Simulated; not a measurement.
## EuIrGe₃

Computed with an electronic-structure code (plane waves, PAW, 420 eV cutoff): PBE+U (U_eff = 6 eV on Eu 4f), scalar-relativistic, collinear spin, Γ-centred 8×8×8 mesh, 0.05 eV Gaussian smearing. The datasets are the program's generated set soft_2.

```
Eu Ge Ir
1.0
    -2.24289    2.24289    5.08086
     2.24289   -2.24289    5.08086
     2.24289    2.24289   -5.08086
Eu Ge Ir
1 3 1
Direct
  0.99967 0.99967 0.00000
  0.24444 0.74444 0.50000
  0.74444 0.24444 0.50000
  0.58550 0.58550 0.00000
  0.34854 0.34854 0.00000
```

The chain of runs began from a structure of the Materials Project database, expanded in volume; all values here are this work's own. Such entries can be computed or ordered models and not known phases.

Magnetic state: ferromagnetic, site spin moments Eu 6.91 μB.

Cell and atoms are those of this level's equilibrium.

The cell has space group I4mm (read at 0.01 Å). In it the stress is 0.12, 0.12, 0.11, 0.00, 0.00, 0.00 GPa and the largest force component 0.002 eV/Å. Each change below starts from this cell, without further relaxation. Stress is in GPa, positive in compression, in the order xx, yy, zz, yz, xz, xy; energies are counted from the cell above and are free energies with the smearing's entropy, which match forces and stress in a metal.

Task: What happens when atom 4 (Ge) is moved by 0.12 Å along y?

Result: The energy changes by 28.7 meV per cell, and the force on it along the shift is -0.482 eV/Å (−F/u = 4.02 eV/Å²). Stress: 0.17, 0.37, 0.08, 0.09, 0.00, 0.00.
| atom | Fx (eV/Å) | Fy | Fz |
| --- | --- | --- | --- |
| Eu1 | 0.000 | 0.226 | -0.024 |
| Ge2 | 0.000 | 0.163 | 0.056 |
| Ge3 | 0.000 | 0.016 | -0.004 |
| Ge4 | 0.000 | -0.482 | -0.047 |
| Ir5 | 0.000 | 0.077 | 0.018 |
In a harmonic crystal the energy would rise by −½F·u = ½ × 4.02 × 0.12² eV = 28.9 meV, which matches.

Task: A single strain component, atoms carried along, gave the stress 0.29, 0.18, 0.18, 0.00, -1.45, 0.00. Which component, and about how large?

Result: An engineering strain of 3 % in xz; the energy changes by 13.8 meV per cell.

Task: All atoms and the cell are disturbed at random:
```
CELL_PARAMETERS angstrom
-2.24368 2.27552 5.14487
2.22852 -2.29979 5.14890
2.27504 2.33116 -5.15559
ATOMIC_POSITIONS crystal
Eu 0.00586 0.02687 0.02659
Ge 0.23211 0.73778 0.45165
Ge 0.73030 0.19362 0.45692
Ge 0.57754 0.58271 0.00326
Ir 0.37679 0.38162 0.06158
```
Give the energy change, the stress and the forces.

Result: 665.8 meV per cell; stress 3.71, -3.62, 0.68, -0.97, -3.89, -1.72 GPa.
| atom | Fx (eV/Å) | Fy | Fz |
| --- | --- | --- | --- |
| Eu1 | -0.191 | -0.012 | -0.096 |
| Ge2 | 3.178 | 0.072 | -1.283 |
| Ge3 | 0.505 | 0.520 | 0.611 |
| Ge4 | -0.119 | 0.068 | 0.435 |
| Ir5 | -3.374 | -0.647 | 0.332 |

These numbers lack spin–orbit coupling. The run wasn't fully tested for a lower electronic state. Site moments are of spin, integrated over atomic spheres. Only parallel moments were tried, so the real magnetic order may be another.

Run times: 4 timed runs behind this (inputs of 5 atoms) took 17 to 36 s of wall time each, on 4 threads of AMD EPYC 9R45 (Zen 5). Launch command: `dft run input.yaml --threads 4 --pin off --max-ram 7168MiB --backend cpu --events-out ev --progress --plain --runs-dir out`. The hosts were shared with other jobs. The program was a development build.
